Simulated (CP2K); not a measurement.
# ZrO2 in CP2K: the effect of Hubbard term

The system is ZrO2.

```
Zr O
1.0
     6.92781    0.00000    0.00000
     5.78137    3.81711    0.00000
    -1.98861   -0.59727    6.74435
Zr O
4 8
Direct
  0.89898 0.89898 0.78825
  0.80723 0.80723 0.21205
  0.19277 0.19277 0.78795
  0.10102 0.10102 0.21175
  0.94100 0.94100 0.12189
  0.35592 0.35592 0.79075
  0.87017 0.87017 0.49545
  0.73976 0.73976 0.85403
  0.26024 0.26024 0.14597
  0.12983 0.12983 0.50455
  0.64408 0.64408 0.20925
  0.05900 0.05900 0.87811
```

The cell comes from a database or a generator and needn't be the stable form of this composition.

Alike in all runs:

```yaml
Program: CP2K 2026.2
Task: single point
Functional: PBE
Potentials_or_basis: GTH_POTENTIALS Zr GTH-PBE-q12, O GTH-PBE-q6; DZVP-MOLOPT-SR-GTH basis
Density_cutoff: 8163 eV
k_mesh: 6 × 6 × 3
Occupations: fermi-dirac, width 0.05 eV
Spin: no spin polarisation
SCF_solver: diagonalisation with k points
Quickstep_method: GPW
EPS_DEFAULT: 1.0E-10
EPS_SCF: 1.0E-6
MAX_SCF: 100
SCF_GUESS: ATOMIC
k_points_reduced_by_the_point_group: yes
Mesh_centred_on_Gamma: yes
```

Problem. One run gave: gap on the mesh 5.22 eV; largest force 0.17 eV/Å. Which Hubbard term did it use?
A. Zr d U = 6.0 eV
B. Zr d U = 2.0 eV
C. Zr d U = 8.0 eV
D. Zr d U = 4.0 eV
E. none

Solution. D.

```csv
Hubbard term,gap on the mesh (eV),largest force (eV/Å)
none,4.38,0.14
Zr d U = 2.0 eV,4.78,0.09
Zr d U = 4.0 eV,5.22,0.17
Zr d U = 6.0 eV,5.41,0.26
Zr d U = 8.0 eV,5.30,0.34
```

Caveats: an odd mesh through Γ misses points on the zone boundary, where band edges often lie; the basis of atomic orbitals isn't converged, which shifts pressures, moduli and gaps; this program's U acts on Mulliken populations of all basis functions of the shell, so it isn't the U of plane-wave codes (some runs); energies scatter by some meV and the pressure isn't listed (some runs).

A gap of «none» marks a metal or a gap under the smearing width.

Wall times with 12 atoms in the input: PBE single point, 4.2 min; PBE+U single point (4 runs), 4.3 to 4.5 min each. They ran on one thread of Arm Neoverse V2. Launch command: `OMP_NUM_THREADS=1 cp2k.psmp -i zro2_scf.inp -o zro2_scf.out`. This isn't a like-for-like benchmark. The hosts were shared with other jobs.
